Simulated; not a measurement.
# CrCuSe2: the effect of functional

CrCuSe2:

```
Se Cu Cr
1.0
     1.86219    1.07513    6.54163
    -1.86219    1.07513    6.54163
     0.00000   -2.15027    6.54163
Se Cu Cr
2 1 1
Direct
  0.26100 0.26100 0.26100
  0.73900 0.73900 0.73900
  0.85600 0.85600 0.85600
  0.00000 0.00000 0.00000
```

The cell isn't the ideal one: volume scaled by 1.04.

Alike in all runs:

* Program: an electronic-structure code
* Task: single point
* Potentials or basis: built-in PAW
* k mesh: 9 × 9 × 9
* Occupations: fermi-dirac, width 0.05 eV
* Spin: collinear spin, ferromagnetic start
* Starting moments: [0.0, 0.0, 0.6, 3.0] μB

Q: One run gave: gap on the mesh 0.25 eV; pressure -2.3 GPa; largest force 0.90 eV/Å. Which functional did it use?
A. PBEsol
B. r2SCAN
C. LDA

A: B.

| functional | cutoff | gap on the mesh (eV) | pressure (GPa) | largest force (eV/Å) |
| --- | --- | --- | --- | --- |
| LDA | 420 eV (not typed: the program's choice for these potentials) | 0.09 | -8.5 | 0.83 |
| PBEsol | 420 eV (not typed: the program's choice for these potentials) | 0.09 | -5.5 | 0.82 |
| r2SCAN | 500 eV (not typed: the program's choice for these potentials) | 0.25 | -2.3 | 0.90 |

Caveats: odd divisions of the mesh miss points on the zone boundary, where band edges often lie, so the gap on the mesh can be too wide; only a ferromagnetic start was run, and an antiferromagnetic order may lie lower in energy; the PAW data sets come from PBE, with cores solved anew for the run's functional, which leaves a small shift of forces and pressure; the magnetic or orbital state may not be the lowest (some runs).

A k mesh can miss the band edges.

Runs at the PBE level aren't shown here.

Wall time of the runs with 4 atoms in the input: LDA single point, 41 s; PBEsol single point, 78 s; r2SCAN single point, 2.3 min. They ran on 2 threads of AMD EPYC 7R43 (Zen 3). Launch command: `dft run input.yaml --threads 2 --pin off --max-ram 5632MiB --backend cpu --events-out ev --progress --plain --runs-dir out`. This isn't a like-for-like benchmark. The hosts were shared, and the program was a development build.
